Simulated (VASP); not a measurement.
Runs of VASP 6.6.1 on CaCl2. The structure is tetragonal, space group P4_2/mnm (No. 136). Conventional cell: a = 6.405 Å, b = 6.405 Å, c = 4.184 Å, α = 90.00°, β = 90.00°, γ = 90.00°. Ca (site symmetry mmm) has 6 Cl at 2.75 Å as nearest neighbours. Cl (site symmetry m2m) is surrounded by 3 Ca at 2.75 Å. The cell comes from a database or a generator and needn't be the stable form of this composition.

| task | level | cell | cutoff (eV) | smearing | gap on the mesh (eV) | pressure (GPa) | relaxed volume (Å³/atom) | largest force (eV/Å) |
| --- | --- | --- | --- | --- | --- | --- | --- | --- |
| single point | PBE | as given | 520 | gaussian 0.013 eV | 5.36 | (b) | - | 0.01 |
| relaxation of cell and atoms | vdW-DF-cx | relaxed | 600 | fermi-dirac 0.05 eV | 5.37 | -0.1 | 28.21 | 0.01 |
| relaxation of cell and atoms | BEEF-vdW | relaxed | 600 | fermi-dirac 0.05 eV | 5.46 | 0.0 | (a) | - |
| relaxation of cell and atoms | vdW-DF | relaxed | 600 | fermi-dirac 0.05 eV | 5.38 | 0.0 | 29.94 | - |
| relaxation of cell and atoms | vdW-DF2 | relaxed | 600 | fermi-dirac 0.05 eV | 5.14 | 0.0 | 29.59 | - |

Alike in all rows: potentials or basis VASP PAW PBE potentials, release 64 (Ca_sv, Cl); no spin polarisation; k mesh 4 × 4 × 7.

Fill in the values left out.

(a) 29.85; (b) 0.7.

Caveats: an odd mesh through Γ misses points on the zone boundary, where band edges often lie; the PAW data sets were made with another functional, which shifts forces and pressure a little (some runs).

Wall times with 6 atoms in the input: PBE single point, 1.8 min; vdW-DF-cx cell relaxation, 8 min; vdW-DF2 cell relaxation, 18 min; BEEF-vdW cell relaxation, 24 min; vdW-DF cell relaxation, 41 min. They ran on one MPI rank of Intel Xeon Platinum 8259CL (Skylake/Cascade Lake). Launch command: `mpirun -np 1 vasp_std > vasp.out`. This isn't a like-for-like benchmark. The hosts were shared with other jobs, which can slow a run.
